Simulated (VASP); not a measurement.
# ZrIr (Pm-3m) in VASP: a series of runs

ZrIr is run at these levels: PBE; tasks: single point, relaxation of cell and atoms.

All numbers are computed with VASP 6.6.1; they aren't measurements. Logs are shortened: lines on timing, memory, paths and dates and some standing lists are left out, and cuts for length are marked.

## Step 1: The cell of the first run

The structure is cubic, space group Pm-3m (No. 221). The conventional cell has a = 3.307 Å, b = 3.307 Å, c = 3.307 Å, α = 90.00°, β = 90.00°, γ = 90.00°. Zr (site symmetry m-3m) has 8 Ir at 2.86 Å and 6 Zr at 3.31 Å within 3.8 Å. Within 3.8 Å of Ir (site symmetry m-3m) lie 8 Zr at 2.86 Å and 6 Ir at 3.31 Å.

## Step 2: Single point, PBE

INCAR reads:

```
PREC = Accurate ; ENCUT = 520
EDIFF = 1E-6 ; ISMEAR = 0
SIGMA = 0.1 ; LREAL = F
LASPH = T ; NELM = 100
ALGO = Fast ; ISIF = 2
LWAVE = F ; LCHARG = F
GGA = PE ; NBANDS = 18
```

KPOINTS reads:

```
regular mesh
0
Gamma
  16 16 16
```

POSCAR reads:

```
ZrIr
1.0
    3.3070755786      0.0000000000      0.0000000000
    0.0000000000      3.3070755786      0.0000000000
    0.0000000000      0.0000000000      3.3070755786
Zr Ir
1 1
Direct
    0.5000000000      0.5000000000      0.5000000000
    0.0000000000      0.0000000000      0.0000000000
```

Potentials or basis: VASP PAW PBE potentials, release 64 (Zr_sv, Ir).

On the command line:

```console
cat potpaw_PBE.64/Zr_sv/POTCAR potpaw_PBE.64/Ir/POTCAR > POTCAR
mpirun -np 1 vasp_std > vasp.out
```

OUTCAR:

```text
PREC = Accurate
   ENCUT = 520
   EDIFF = 1E-6
   ISMEAR = 0
   LREAL = F
   LASPH = T
   NELM = 100
   ISIF = 2
   GGA = PE

 ion  position               nearest neighbor table
   1  0.500  0.500  0.500-   2 2.86   2 2.86   2 2.86   2 2.86   2 2.86   2 2.86   2 2.86   2 2.86

   2  0.000  0.000  0.000-   1 2.86   1 2.86   1 2.86   1 2.86   1 2.86   1 2.86   1 2.86   1 2.86

  LATTYP: Found a simple cubic cell.
 ALAT       =     3.3070755786

  Lattice vectors:

 A1 = (   3.3070755786,   0.0000000000,   0.0000000000)
 A2 = (   0.0000000000,   3.3070755786,   0.0000000000)
 A3 = (   0.0000000000,   0.0000000000,   3.3070755786)

Analysis of symmetry for initial positions (statically):
=====================================================================
 Subroutine PRICEL returns:
 Original cell was already a primitive cell.

 Routine SETGRP: Setting up the symmetry group for a
 simple cubic supercell.

 Subroutine GETGRP returns: Found 48 space group operations
 (whereof 48 operations were pure point group operations)
 out of a pool of 48 trial point group operations.

The static configuration has the point symmetry O_h .

Analysis of symmetry for dynamics (positions and initial velocities):
=====================================================================
 Subroutine PRICEL returns:
 Original cell was already a primitive cell.

 Routine SETGRP: Setting up the symmetry group for a
 simple cubic supercell.

 Subroutine GETGRP returns: Found 48 space group operations
 (whereof 48 operations were pure point group operations)
 out of a pool of 48 trial point group operations.

The dynamic configuration has the point symmetry O_h .

 Subroutine INISYM returns: Found 48 space group operations
 (whereof 48 operations are pure point group operations),
 and found     1 'primitive' translations

----------------------------------------------------------------------------------------

                                     Primitive cell

  volume of cell :      36.1687

  direct lattice vectors                    reciprocal lattice vectors
     3.307075579  0.000000000  0.000000000     0.302381961  0.000000000  0.000000000
     0.000000000  3.307075579  0.000000000     0.000000000  0.302381961  0.000000000
     0.000000000  0.000000000  3.307075579     0.000000000  0.000000000  0.302381961

  length of vectors
[... 81 lines left out ...]
   NELM   =    100;   NELMIN=  2; NELMDL= -5     # of ELM steps
   EDIFF  = 0.1E-05   stopping-criterion for ELM
   LREAL  =      F    real-space projection
   EDIFFG = 0.1E-04   stopping-criterion for IOM
   NSW    =      0    number of steps for IOM
   IBRION =     -1    ionic relax: 0-MD 1-quasi-New 2-CG
   NFREE  =      0    steps in history (QN), initial steepest desc. (CG)
   ISIF   =      2    stress and relaxation
   ISYM   =      2    0-nonsym 1-usesym 2-fastsym
   POTIM  = 0.5000    time-step for ionic-motion
   TEBEG  =    0.0;   TEEND  =   0.0 temperature during run
   PSTRESS=    0.0 pullay stress
   NELECT =      21.0000    total number of electrons
   NUPDOWN=      -1.0000    fix difference up-down
   EMIN   =  10.00;   EMAX   =-10.00  energy-range for DOS
   EFERMI =   0.00;   METHOD = LEGACY
   ISMEAR =     0;   SIGMA  =   0.10  broadening in eV -4-tet -1-fermi 0-gaus
   EFERMI_NEDOS =   21; number of points for ismear=-14 and -15
   IALGO  =     68    algorithm
   IMIX   =      4    mixing-type and parameters
     AMIX     =   0.40;   BMIX     =  1.00
     AMIX_MAG =   1.60;   BMIX_MAG =  1.00
  volume/ion in A,a.u.               =      18.08       122.04
  Fermi-wavevector in a.u.,A,eV,Ry     =   1.365748  2.580889 25.378495  1.865267
  Thomas-Fermi vector in A             =   2.491949
   LORBIT       =      0    0 simple, 1 ext, 2 COOP (PROOUT), +10 PAW based schemes
   GGA     = PE    functional components
   LHFCALC =     F    Hartree Fock is set to
   AEXX    =    0.0000 exact exchange contribution
   IVDW    =     0    specifies the selected vdW correction
   LEPSILON=     F    determine dielectric tensor
   LRPA    =     F    only Hartree local field effects (RPA)
 non-spin polarized calculation
 RMM-DIIS sequential band-by-band and
 Gauss-broadening in eV      SIGMA  =   0.10
  energy-cutoff  :      520.00
  volume of cell :       36.17
 maximum number of plane-waves:       992
 NGX is ok and might be reduce to    28
   NGX = 13   NGY = 13   NGZ = 13

 number of electron      20.9999999 magnetization

 Free energy of the ion-electron system (eV)
  ---------------------------------------------------
  ext. energy  EPLUGINS =         0.00000000
  ---------------------------------------------------
  free energy    TOTEN  =       -18.97375218 eV

  energy without entropy =      -18.96094653  energy(sigma->0) =      -18.96734936

 E-fermi :  10.0076     XC(G=0): -12.4082

 val. band max:       10.0062698793   @ k =   0.4375   0.3125   0.1875
 cond. band min:      10.0109036337   @ k =   0.4375   0.4375   0.2500
 fundamental gap:      0.0046337544
 Fermi energy:        10.0075872327

 k-point     1 :       0.0000    0.0000    0.0000
  band No.  band energies     occupation
      1     -39.3421      2.00000
      2     -17.1887      2.00000
      3     -17.1887      2.00000
      4     -17.1887      2.00000
      5       1.8588      2.00000
      6       4.6756      2.00000
[... 481 lines left out ...]
      5       4.9444      2.00000
      6       5.9388      2.00000
[... 10 lines left out ...]
     17      22.0588      0.00000
     18      23.0944      0.00000

 [... further k-points ...]

------------------------ aborting loop because EDIFF is reached ----------------------------------------

  FORCE on cell =-STRESS in cart. coord.  units (eV):
  Direction    XX          YY          ZZ          XY          YZ          ZX
  --------------------------------------------------------------------------------------
  -------------------------------------------------------------------------------------
  Total       -0.0166064     -0.0166064     -0.0166064      0.0000000      0.0000000     -0.0000000
  in kB       -0.7356205     -0.7356205     -0.7356205      0.0000000      0.0000000     -0.0000000
  external PRESSURE =      -0.7356205 kB  Pullay stress =       0.0000000 kB

 VOLUME and BASIS-vectors are now :
 -----------------------------------------------------------------------------
  energy-cutoff  :      520.00
  volume of cell :       36.17
      direct lattice vectors                 reciprocal lattice vectors
     3.307075579  0.000000000  0.000000000     0.302381961  0.000000000  0.000000000
     0.000000000  3.307075579  0.000000000     0.000000000  0.302381961  0.000000000
     0.000000000  0.000000000  3.307075579     0.000000000  0.000000000  0.302381961

 POSITION                                       TOTAL-FORCE (eV/Angst)
 -----------------------------------------------------------------------------------
      1.65354      1.65354      1.65354         0.000000      0.000000      0.000000
      0.00000      0.00000      0.00000         0.000000      0.000000      0.000000
 -----------------------------------------------------------------------------------
    total drift:                                0.000000      0.000000      0.000000

  FREE ENERGIE OF THE ION-ELECTRON SYSTEM (eV)
  ---------------------------------------------------
  free  energy   TOTEN  =       -18.9737521820 eV

  energy  without entropy=      -18.9609465299  energy(sigma->0) =      -18.96734936
```

Run time: 74 s. Hardware: 1 thread of Intel Xeon 6975P-C (Granite Rapids), shared host; peak memory 0.24 GiB.

What came out:

```yaml
Free_energy: -18.9738 eV
Pressure: -0.1 GPa
Band_gap_on_the_k_mesh: zero (an odd number of electrons rules out a gap without spin polarisation)
```

Caveat: spin-orbit coupling is left out, which moves the levels of the heavy elements.

## Step 3: Relaxation of cell and atoms, PBE

This run uses another cell than the first one, of 18.26 Å³/atom.

INCAR reads:

```
SYSTEM = ZrIr
PREC = Accurate
ENCUT = 600
EDIFF = 1E-7
ISMEAR = 0
SIGMA = 0.1
LREAL = .False.
LASPH = .True.
NELM = 100
ALGO = Fast
ISIF = 3
LWAVE = .False.
LCHARG = .False.
GGA = PE
IBRION = 2
NSW = 70
EDIFFG = -0.02
```

KPOINTS reads:

```
Automatic mesh
0
Gamma
  16 16 16
  0 0 0
```

POSCAR reads:

```
ZrIr
1.0
    3.3180000000      0.0000000000      0.0000000000
    0.0000000000      3.3180000000      0.0000000000
    0.0000000000      0.0000000000      3.3180000000
Zr Ir
1 1
Direct
    0.5000000000      0.5000000000      0.5000000000
    0.0000000000      0.0000000000      0.0000000000
```

Potentials or basis: VASP PAW PBE potentials, release 64 (Zr_sv, Ir).

On the command line:

```console
cat potpaw_PBE.64/Zr_sv/POTCAR potpaw_PBE.64/Ir/POTCAR > POTCAR
mpirun -np 1 vasp_std > vasp.out
```

Wall time 3.8 min (1 thread of Intel Xeon 6975P-C (Granite Rapids), shared host); peak memory 0.27 GiB.

The run converged. Its results:

```yaml
Free_energy: -18.9741 eV
Relaxed_volume: 18.08 Å³/atom
Relaxed_cell: a = 3.307 Å, b = 3.307 Å, c = 3.307 Å, α = 90.00°, β = 90.00°, γ = 90.00°
Space_group_after_relaxing_to_0.1_Å: Pm-3m (No. 221)
Energy_gained_by_relaxing: 1.1 meV/atom
Ionic_steps: 3
Pressure_after_relaxing: 0.0 GPa
Band_gap_on_the_k_mesh: zero (an odd number of electrons rules out a gap without spin polarisation)
```

The path:
```csv
step,energy change (eV),largest force (eV/Å),pressure (GPa),volume (Å³)
1,0.0000,0.0000,-1.88,36.53
2,0.0075,0.0000,4.20,35.41
3,-0.0022,0.0000,0.00,36.17
```

Final structure:
```
Zr Ir
1.0
     3.30697    0.00000    0.00000
     0.00000    3.30697    0.00000
     0.00000    0.00000    3.30697
Zr Ir
1 1
Direct
  0.50000 0.50000 0.50000
  0.00000 0.00000 0.00000
```

Levels at points of the mesh, in eV from the Fermi level:
| k point | band 8 | band 9 | band 10 | band 11 | band 12 | band 13 |
| --- | --- | --- | --- | --- | --- | --- |
| (0.00, 0.00, 0.00) | -2.35 | -2.35 | -2.35 | 1.35 | 1.35 | 4.29 |
| (0.50, 0.00, 0.00) | -2.48 | -2.48 | -1.68 | -1.31 | -0.10 | 0.59 |
| (0.50, 0.50, 0.00) | -3.78 | -0.64 | -0.41 | 0.70 | 0.70 | 1.99 |
| (0.50, 0.50, 0.50) | -2.42 | -2.42 | -2.42 | -0.57 | -0.57 | 2.84 |

Caveat: spin-orbit coupling is left out, which moves the levels of the heavy elements.

## Step 4: Single point, PBE

This run uses another cell than the first one, of 18.26 Å³/atom.

INCAR reads:

```
ALGO = Normal
EDIFF = 1E-6
ENCUT = 520
GGA = PE
ISIF = 2
ISMEAR = 0
LASPH = T
LCHARG = T
LELF = T
LREAL = F
LVHAR = T
LWAVE = F
NBANDS = 18
NELM = 100
PREC = Accurate
SIGMA = 0.1
```

KPOINTS reads:

```
k-points
0
Gamma
  6 6 6
```

POSCAR is that of step 3.

On the command line:

```console
cat potpaw_PBE.64/Zr_sv/POTCAR potpaw_PBE.64/Ir/POTCAR > POTCAR
mpirun -np 1 vasp_std > vasp.out
```

It took 9 s on 1 thread of Intel Xeon 6975P-C (Granite Rapids), shared host; peak memory 0.16 GiB.

The run converged. Its results:

```yaml
Free_energy: -18.9953 eV
Pressure: -1.3 GPa
Band_gap_on_the_k_mesh: zero (an odd number of electrons rules out a gap without spin polarisation)
```

Levels at points of the mesh, in eV from the Fermi level:
| k point | band 6 | band 7 | band 8 | band 9 | band 10 | band 11 | band 12 | band 13 | band 14 | band 15 |
| --- | --- | --- | --- | --- | --- | --- | --- | --- | --- | --- |
| (0.00, 0.00, 0.00) | -5.01 | -5.01 | -2.08 | -2.08 | -2.08 | 1.56 | 1.56 | 4.44 | 4.44 | 4.44 |
| (0.50, 0.00, 0.00) | -3.58 | -3.56 | -2.20 | -2.20 | -1.40 | -1.06 | 0.15 | 0.80 | 0.80 | 3.06 |
| (0.50, 0.50, 0.00) | -4.94 | -3.48 | -3.48 | -0.38 | -0.16 | 0.92 | 0.92 | 2.19 | 4.56 | 4.61 |
| (0.50, 0.50, 0.50) | -3.23 | -3.23 | -2.16 | -2.16 | -2.16 | -0.31 | -0.31 | 3.05 | 4.72 | 4.72 |

Caveat: spin-orbit coupling is left out, which moves the levels of the heavy elements.

## Step 5: The runs side by side

| task | cell | k mesh | cutoff (eV) | gap on the mesh (eV) | pressure (GPa) |
| --- | --- | --- | --- | --- | --- |
| single point | a = 3.307 Å, 2 atoms | 16 × 16 × 16 | 520 | none | -0.1 |
| relaxation of cell and atoms | relaxed from a = 3.318 Å, 2 atoms | 16 × 16 × 16 | 600 | none | 0.0 |
| single point | a = 3.318 Å, 2 atoms | 6 × 6 × 6 | 520 | none | -1.3 |

Alike in all rows: level PBE; potentials or basis VASP PAW PBE potentials, release 64 (Zr_sv, Ir); no spin polarisation; smearing gaussian 0.1 eV.

Caveats: spin-orbit coupling is left out, which moves the levels of the heavy elements.

Total energies depend on the potentials used, so only differences within one code and one set of settings carry meaning.

The gap in the log of VASP goes by the Fermi energy; the results here count the filled bands.